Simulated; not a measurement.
Li₃Hg from LDA upwards

The starting cell is an entry of the Crystallography Open Database (1935):

```
Li Hg
1.0
     0.00000    3.28050    3.28050
     3.28050    0.00000    3.28050
     3.28050    3.28050    0.00000
Li Hg
3 1
Direct
  0.25000 0.25000 0.25000
  0.75000 0.75000 0.75000
  0.50000 0.50000 0.50000
  0.00000 0.00000 0.00000
```

Atoms and cell were relaxed at zero pressure with plane-wave PAW DFT (one set of PAW datasets, made under PBE, for all functionals; 420 eV; 8×8×8 Γ-centred mesh, fermi-dirac occupations of width 0.100 eV; no spin polarisation, no spin-orbit coupling, no dispersion correction), keeping the symmetry (Fm-3m, No. 225).

Q: What cells and energies do LDA, PBEsol, PBE give?

A: The relaxed conventional cells:

| functional | a (Å) | volume (Å³/atom) | formation energy (eV/atom) |
| --- | --- | --- | --- |
| LDA | 6.316 | 15.75 | -0.346 |
| PBEsol | 6.454 | 16.81 | -0.303 |
| PBE | 6.544 | 17.51 | -0.289 |
| the entry | 6.561 | 17.65 | – |

LDA gives the smallest volume and PBE the largest, 11.2 % more, the usual order, since LDA overbinds and PBE's gradient terms loosen the lattice. Against the entry's volume: LDA -10.8 %, PBEsol -4.8 %, PBE -0.8 %. No verdict is drawn from this: the entry is old or was flagged in a check, so the entry may be off as well as the functionals. The formation energies span 0.06 eV an atom, lowest under LDA.

Caveats: each relaxation keeps the start's symmetry, so a distorted cell may lie lower; computed cells are at 0 K with fixed nuclei, while the entry holds thermal expansion, often some tenths of a per cent in volume and more in soft crystals; no spin-orbit coupling, which moves formation energies of heavy elements; an old entry, and the compound itself may be in doubt; the relaxed cell lies far from the entry, by an error of the functional or of the entry; formation energies are at zero smearing against the elements' usual phases under the same functional, gases as free molecules, uncorrected.

Time and hardware: 4 timed runs behind this (inputs of 4 atoms) needed 7.7 to 21 s of wall time each, on 2 threads of Arm Neoverse N1. Launch command: `dft run input.yaml --threads 2 --pin off --max-ram 5632MiB --backend cpu --events-out ev --progress --plain --runs-dir out`. The hosts were shared, and the program was a development build.
